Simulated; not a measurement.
## Two runs on HgI

The cell is COD entry 1011078, as deposited and not checked against the literature; nothing was relaxed. It is an old determination, and later ones may differ.

First run: DFT, PBE, PAW with the program's default frozen-core files, scalar-relativistic.

Command: `dft run input.yaml --threads 1 --pin off --max-ram 4096MiB --backend cpu --events-out ev --progress --plain --runs-dir out` The run took 55 s on 1 thread of Arm Neoverse V2, with other jobs on the host, peak memory 0.73 GiB.

```yaml
crystal:
  lattice:
    - [-2.46, 2.46, 5.805]
    - [2.46, -2.46, 5.805]
    - [2.46, 2.46, -5.805]
  atoms:
    - { symbol: Hg, position: [0.116, 0.116, 0.0] }
    - { symbol: Hg, position: [0.884, 0.884, 0.0] }
    - { symbol: I, position: [0.347, 0.347, 0.0] }
    - { symbol: I, position: [0.653, 0.653, 0.0] }
kpoints:
  mp_grid: { grid: [8, 8, 8] }
  band_path:
    path:
      - [0.0, 0.0, 0.0]
      - [0.0, 0.0, 0.5]
      - [0.25, 0.25, 0.25]
      - [0.0, 0.5, 0.0]
      - [0.0, 0.0, 0.0]
      - [0.5, 0.5, -0.5]
      - [0.2948958062, 0.7051041938, -0.2948958062]
      - [-0.2948958062, 0.2948958062, 0.2948958062]
      - [0.0, 0.0, 0.0]
    npoints: 14
scf:
  occupations: { method: fermi_dirac, width: 0.02 }
hamiltonian:
  xc: pbe
  pseudopotentials: { kind: paw }
output:
  forces: true
  stress: true
  eigenvalues: true
  efg: { contact_densities: true }
  populations: true
  bader: true
  dos: { projected: true, de: 0.2, e_range: [-14, 8] }
  write_density: true
  write_potential: true
  elf: true
  volumetric_format: npy
```

Result: converged; pressure 2.56 GPa; largest force 0.951 eV/Å; gap on the k mesh 1.61 eV; 6 SCF iterations.

Spin–orbit coupling is left out, though it moves levels of the heavy atoms by tenths of an eV or more.

A second input differs as follows:

```diff
@@ -10,5 +10,5 @@
     - { symbol: I, position: [0.653, 0.653, 0.0] }
 kpoints:
-  mp_grid: { grid: [8, 8, 8] }
+  mp_grid: { grid: [8, 7, 9] }
   band_path:
     path:
@@ -25,4 +25,5 @@
 scf:
   occupations: { method: fermi_dirac, width: 0.02 }
+  max_iter: 50
 hamiltonian:
   xc: pbe
@@ -34,9 +35,3 @@
   efg: { contact_densities: true }
   populations: true
-  bader: true
-  dos: { projected: true, de: 0.2, e_range: [-14, 8] }
-  write_density: true
-  write_potential: true
-  elf: true
-  volumetric_format: npy
```

Task: Does the change harm the result?

Result: Not here: the run converged; energy at zero smearing 0.0 meV/atom from the first run; pressure 2.56 GPa; largest force 0.951 eV/Å; gap on the k mesh 1.59 eV (the mesh can miss the band edges); 6 SCF iterations, so the odd setting did no harm in this case.
